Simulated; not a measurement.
The system is NiPt.

```
Pt Ni
1.0
     2.70994    0.00000    0.00000
     0.00000    2.70994    0.00000
     0.00000    0.00000    3.57832
Pt Ni
1 1
Direct
  0.00000 0.00000 0.00000
  0.50000 0.50000 0.50000
```

The cell comes from a database or a generator and needn't be the stable form of this composition.

Alike in all runs: program unnamed; functional PBE; potentials or basis built-in PAW; cutoff 420 eV (not typed: the program's choice for these potentials); k mesh 10 × 10 × 8; occupations fermi-dirac, width 0.05 eV.

The same cell was started in several ways:

```csv
start,free energy over the lowest (meV/atom),net moment (μB),site or absolute moments (μB),gap
"collinear spin, random start of up to 0.81 μB",0.0,1.11,Pt +0.37; Ni +0.77,none (metal or under the smearing width)
"collinear spin, ferromagnetic start of up to 2.5 μB",0.0,1.11,Pt +0.37; Ni +0.77,none (metal or under the smearing width)
no spin polarisation,15.7,-,-,none (metal or under the smearing width)
"collinear spin, ferromagnetic start of up to 1 μB",0.0,1.11,Pt +0.37; Ni +0.77,none (metal or under the smearing width)
```

Allowing spin polarisation gains 16 meV/atom. A still lower state may exist.

Cost: 4 timed runs behind this (PBE single point; inputs of 2 atoms) needed 3.3 to 9.2 s of wall time each, on 2 threads of Arm Neoverse V1 or Intel Xeon Platinum 8259CL (Skylake/Cascade Lake). Launch command: `dft run input.yaml --threads 2 --pin off --max-ram 5632MiB --backend cpu --events-out ev --progress --plain --runs-dir out`. The hosts were shared, and the program was a development build.
